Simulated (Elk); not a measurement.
## Magneto-optics of HoHg (Pm-3m)

```yaml
crystal:
  lattice:
    - [3.64600, 0.00000, 0.00000]
    - [0.00000, 3.64600, 0.00000]
    - [0.00000, 0.00000, 3.64600]
  atoms:
    - { symbol: Ho, position: [0.50000, 0.50000, 0.50000] }
    - { symbol: Hg, position: [0.00000, 0.00000, 0.00000] }
```

The source of the geometry is a structure as deposited in COD; atoms and cell stay fixed.

Functional, mesh and filling: LDA, 8×8×8 k mesh, Fermi–Dirac smearing of 0.05 eV. Elk is version 11.2.3 with local patches, all-electron APW+lo. Site moments are integrated in spheres about the atoms. Seed fields start moments on Ho1↑.

Spin–orbit coupling is on, with moments along z. The ground state is converged again, to looser thresholds, on a 12×12×12 mesh, where the moments are read and the optical conductivity of independent particles is summed with a Lorentzian width of 0.5 eV and a Drude term of the same width. θ + iε = −σxy/(σxx √(1 + 4πiσxx/ω)) for light along z, polarised along x, and the spin magnetisation along +z, which has the majority spins' angular momentum along −z.

```
ħω (eV)  rotation θ (°)  ellipticity ε (°)  Re σxx (10¹⁵ s⁻¹)  ω Im σxy (10³⁰ s⁻²)
   0.40          -0.084             +0.058               6.21               +0.046
   0.60          -0.133             +0.045               5.56               +0.097
   0.80          -0.172             +0.002               5.12               +0.145
   1.00          -0.186             -0.066               4.79               +0.174
   1.20          -0.157             -0.140               4.51               +0.163
   1.40          -0.085             -0.194               4.29               +0.108
   1.60          +0.009             -0.197               4.09               +0.025
   1.80          +0.083             -0.148               3.95               -0.047
   2.00          +0.111             -0.084               3.89               -0.082
   2.20          +0.112             -0.035               3.87               -0.095
   2.39          +0.103             +0.006               3.87               -0.101
   2.59          +0.078             +0.030               3.84               -0.085
   2.79          +0.063             +0.026               3.76               -0.070
   2.99          +0.078             +0.026               3.62               -0.085
   3.19          +0.091             +0.055               3.49               -0.101
   3.39          +0.079             +0.086               3.39               -0.090
   3.59          +0.056             +0.094               3.29               -0.066
   3.79          +0.055             +0.084               3.17               -0.062
   3.99          +0.083             +0.096               3.07               -0.089
   4.19          +0.090             +0.149               3.01               -0.102
   4.39          +0.047             +0.190               2.98               -0.070
   4.59          +0.001             +0.176               2.97               -0.030
   4.79          +0.016             +0.150               2.99               -0.044
   4.99          +0.051             +0.189               3.04               -0.091
   5.19          +0.020             +0.259               3.06               -0.075
   5.39          -0.051             +0.278               3.03               +0.004
   5.59          -0.102             +0.255               2.95               +0.069
   5.79          -0.113             +0.226               2.87               +0.086
   5.99          -0.103             +0.240               2.80               +0.071
   6.19          -0.148             +0.287               2.76               +0.103
   6.39          -0.247             +0.268               2.75               +0.193
   6.59          -0.286             +0.180               2.80               +0.247
   6.78          -0.254             +0.134               2.85               +0.233
   6.98          -0.253             +0.154               2.88               +0.236
```

Task: What spin and orbital moments go with this spectrum?

Result: Site moments (μB): Ho1 3.34, Hg2 -0.01. Cell moment 3.35 μB. Orbital moments in the spheres (μB, signed like the spin moments): Ho1 +4.505, Hg2 -0.001.

Elk makes no search for lower states. An unnamed-code run of the same cell ends with similar spin moments, but no second code checked the orbital moments or the optical spectrum, which moves with the basis, the empty states and the mesh. Without U a semilocal functional puts the f levels too near the Fermi level, which can change moments and the order of magnetic states; site and cell moments are spin moments. With open f shells a run can end in a state that isn't the lowest. Elk adds the coupling by second variation, which makes splittings of heavy p states low. The state reached may lie above the lowest one, so it isn't offered as the ground state. None of this fixes the real material's magnetic order: only patterns that fit the cell were computed, at zero temperature, with a functional that can overstate moments.

The Elk run behind this (2 atoms in its input) took 8.3 min of wall time on 2 threads of Arm Neoverse V1. The command was `OMP_NUM_THREADS=2 elk`. The host was shared, so the time is rough.
